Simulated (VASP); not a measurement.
Here is a VASP 6.6.1 calculation.

File INCAR:

```
ALGO = Normal ; EDIFF = 1E-7
ENCUT = 520 ; GGA = PE
ISIF = 2 ; ISMEAR = 0
LASPH = T ; LCHARG = F
LREAL = F ; LWAVE = F
NBANDS = 11 ; NELM = 60
PREC = Accurate ; SIGMA = 0.015
```

The input KPOINTS:

```
k-points
0
Gamma
  10 10 10
```

Contents of POSCAR:

```
SiC
1.0
    0.0000000000      2.1790000000      2.1790000000
    2.1790000000      0.0000000000      2.1790000000
    2.1790000000      2.1790000000      0.0000000000
Si C
1 1
Direct
    0.0000000000      0.0000000000      0.0000000000
    0.7500000000      0.7500000000      0.7500000000
```

Potentials or basis: VASP PAW PBE potentials, release 64 (Si, C).

Run with:

```console
$ cat potpaw_PBE.64/Si/POTCAR potpaw_PBE.64/C/POTCAR > POTCAR
$ mpirun -np 1 vasp_std > vasp.out
```

Predict the band gap on the k mesh.

1.36 eV, indirect (least direct gap 4.54 eV).

What does it give for the pressure?

3.2 GPa.

**Experimental background.**

From “Insight into the structural, elastic and electronic properties of a new orthorhombic 6O-SiC polytype”, 2020, pmc:7200658, for a bulk crystal of SiC: band gap 2.4 eV (indirect).

Measured gap of SiC: 2.4 eV (indirect; quoted in “Insight into the structural, elastic and electronic properties of a new orthorhombic 6O-SiC polytype”, 2020, pmc:7200658). This calculation gives 1.36 eV (-1.04 eV). The value is that of PBE on a finite k mesh, which can miss the band edges, without temperature or zero-point motion. Semilocal functionals fall short of measured gaps as a rule.

Time and hardware: the PBE single point behind this (2 atoms in its input) needed 7.3 s (wall time) on one MPI rank of Intel Xeon Platinum 8259CL (Skylake/Cascade Lake). The host was shared with other jobs.
